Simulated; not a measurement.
# Several inputs for Na3BP2

Cell: an entry of the Crystallography Open Database (COD).

Space group P2_1/c (No. 14); a = 6.9947, b = 9.2789, c = 9.1590 Å, β = 111.03°.

```csv
site,Wyckoff,site symmetry,x,y,z
Na1,4e,1,0.7361,0.7867,0.3176
Na5,4e,1,0.7784,0.0274,0.6115
Na9,4e,1,0.7564,0.4306,0.5217
B,4e,1,0.2244,0.6712,0.1822
P17,4e,1,0.4461,0.5621,0.2314
P21,4e,1,0.9980,0.7750,0.1355
```

One atom of each set is listed.

Reference run. All values are calculated (DFT, PBE, plane waves and PAW, scalar-relativistic, 420 eV cutoff, Γ-centred 5×3×4 k-points, Fermi–Dirac smearing 0.02 eV), not measured.

It gives V_zz (10²¹ V/m²) B -2.90 (η 0.06), P17 1.63 (η 0.48), Na9 -0.85 (η 0.91), among others. Each of these runs changes the input as listed (caps on SCF iterations aside):

A. crystal.symmetry: not typed → {detect: false}; kpoints.mp_grid.grid: [5, 3, 4] → [2, 1, 1]
B. kpoints.mp_grid: mp_grid → mp_gri

Question: Which of these changes matter for the gradients?

Answer: 

| run | B V_zz (η) | P17 V_zz (η) | Na9 V_zz (η) | largest change of a gradient tensor, all atoms | note |
| --- | --- | --- | --- | --- | --- |
| A | -2.86 (0.12) | 1.75 (0.26) | -0.88 (0.81) | 0.80 | converged; mesh coarser than the reference's |
| B | – | – | – | – | refused: unknown field `mp_gri` |

Run A moves a gradient tensor by up to 0.80, on P21 (V_zz from -1.46 to 1.17). Run B holds a misspelt key.

In run A the shift comes from kpoints.mp_grid.grid: the other keys steer the path to self-consistency or leave the density as it is.

On the reference run: The largest force is 0.4 eV/Å, so the atoms aren't at the calculated equilibrium and relaxing them would move these values.
